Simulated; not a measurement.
An input for the program (CSO):

The input input.yaml:

```yaml
crystal:
  lattice:
    - [3.4510778904, 1.992480749, 2.1200203227]
    - [-3.4510778904, 1.992480749, 2.1200203227]
    - [0.0, -3.984961498, 2.1200203227]
  atoms:
    - { symbol: S, position: [0.541004, 0.541004, 0.541004] }
    - { symbol: O, position: [0.991493, 0.991493, 0.991493] }
    - { symbol: C, position: [0.797703, 0.797703, 0.797703] }
hamiltonian:
  xc: pbesol
  pseudopotentials: { kind: paw, source: jth }
  dispersion: d3bj
kpoints:
  mp_grid: { grid: [7, 7, 7] }
scf:
  occupations: { method: cold, width: 0.05 }
  n_extra_bands: 7
output:
  forces: true
  stress: true
  eigenvalues: true
  dos: { projected: true, de: 0.05, nscf_kmesh: { grid: [11, 11, 11] } }
```

Potentials or basis: JTH PAW.

Command:

```bash
$ dft run input.yaml --threads 2 --pin off --max-ram 5120MiB --backend cpu --events-out ev --progress --plain --runs-dir out
```

Q: What does the program do with it?

A: The run stopped without a result. It printed:

Output:

```text
Error: inconsistent input (hamiltonian.pseudopotentials.source, hamiltonian.xc, hamiltonian.pseudopotentials.xc_functional): this build's library has no table of `source: jth` for `kind: paw` and the PBEsol files: it has one for `kind: paw` and the PBE files, or for `kind: paw` and the LDA files. Leave `source` out
```

The run behind this (3 atoms in its input) lasted 0.01 s of wall time on 2 threads of Intel Xeon 6975P-C (Granite Rapids). The host was shared, and the program was a development build.
